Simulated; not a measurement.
An input and the part of its output that reports the observables at the nuclei.

The cell is a Materials Project structure (computed, not necessarily an observed phase).

```yaml
crystal:
  lattice:
    - [8.49144614, 0.0, 0.0]
    - [0.0, 4.31741765, 0.0]
    - [0.0, 0.0, 5.7109658]
  atoms:
    - { symbol: Li, position: [0.85447542, 0.75, 0.91973945] }
    - { symbol: Li, position: [0.35447542, 0.75, 0.58026055] }
    - { symbol: Li, position: [0.14552458, 0.25, 0.08026055] }
    - { symbol: Li, position: [0.64552458, 0.25, 0.41973945] }
    - { symbol: B, position: [0.36306075, 0.25, 0.34745546] }
    - { symbol: B, position: [0.86306075, 0.25, 0.15254454] }
    - { symbol: B, position: [0.63693925, 0.75, 0.65254454] }
    - { symbol: B, position: [0.13693925, 0.75, 0.84745546] }
    - { symbol: H, position: [0.28131952, 0.47926711, 0.31852877] }
    - { symbol: H, position: [0.78131952, 0.02073289, 0.18147123] }
    - { symbol: H, position: [0.71868048, 0.97926711, 0.68147123] }
    - { symbol: H, position: [0.21868048, 0.52073289, 0.81852877] }
    - { symbol: H, position: [0.71868048, 0.52073289, 0.68147123] }
    - { symbol: H, position: [0.21868048, 0.97926711, 0.81852877] }
    - { symbol: H, position: [0.28131952, 0.02073289, 0.31852877] }
    - { symbol: H, position: [0.78131952, 0.47926711, 0.18147123] }
    - { symbol: H, position: [0.46875141, 0.25, 0.20368014] }
    - { symbol: H, position: [0.96875141, 0.25, 0.29631986] }
    - { symbol: H, position: [0.53124859, 0.75, 0.79631986] }
    - { symbol: H, position: [0.03124859, 0.75, 0.70368014] }
    - { symbol: H, position: [0.41201808, 0.25, 0.54853044] }
    - { symbol: H, position: [0.91201808, 0.25, 0.95146956] }
    - { symbol: H, position: [0.58798192, 0.75, 0.45146956] }
    - { symbol: H, position: [0.08798192, 0.75, 0.04853044] }
kpoints:
  mp_grid: { grid: [4, 7, 5] }
scf:
  occupations: { method: fermi_dirac, width: 0.02 }
hamiltonian:
  xc: r2scan
  pseudopotentials: { kind: paw }
output:
  forces: true
  stress: true
  populations: true
  efg:
    quadrupole_moments_barn: { Li: -0.0401, B: 0.04059, H: 0.00285783 }
    contact_densities: true
```

```sh
dft run input.yaml --threads 1 --pin off --max-ram 2560MiB --backend cpu --events-out ev --progress --plain --runs-dir out
```

Of the output, the block on the nuclei alone is shown; the set-up, the SCF iterations, energies, forces and stress are cut. One atom of each set with nearly equal values is shown.

```
--- PAW observables at the nuclei: V_zz in 10²¹ V/m², potentials from the cell's mean, atoms counted from 1 ---
  atom   1  Li V_zz =    -0.013942   η = 0.4260   by run symmetry: allowed   C_q = +0.0135 MHz
            electrostatic potential = -161.508947 V   contact ρ = 93.951076 e/Å³
  atom   5  B  V_zz =    -0.181750   η = 0.0139   by run symmetry: allowed   C_q = -0.1784 MHz
            electrostatic potential = -317.440025 V   contact ρ = 484.572122 e/Å³
  atom   9  H  V_zz =    +1.733214   η = 0.2427   by run symmetry: allowed   C_q = +0.1198 MHz
            electrostatic potential = -35.796524 V   contact ρ = 3.169434 e/Å³
  atom  17  H  V_zz =    +1.788392   η = 0.1436   by run symmetry: allowed   C_q = +0.1236 MHz
            electrostatic potential = -36.114071 V   contact ρ = 3.144790 e/Å³
  atom  21  H  V_zz =    +1.702913   η = 0.0290   by run symmetry: allowed   C_q = +0.1177 MHz
            electrostatic potential = -35.626648 V   contact ρ = 3.141918 e/Å³
```

Hardware: 1 thread of Arm Neoverse V2 (aarch64; 8 cores open to the job, memory cap 2.5 GiB, no GPU), a shared host with a load of 0.5 a core. Wall time 44 s, CPU time 44 s, peak memory 0.94 GiB.

The lattice is static: at room temperature BH₄ may turn and average the couplings of its hydrogen.
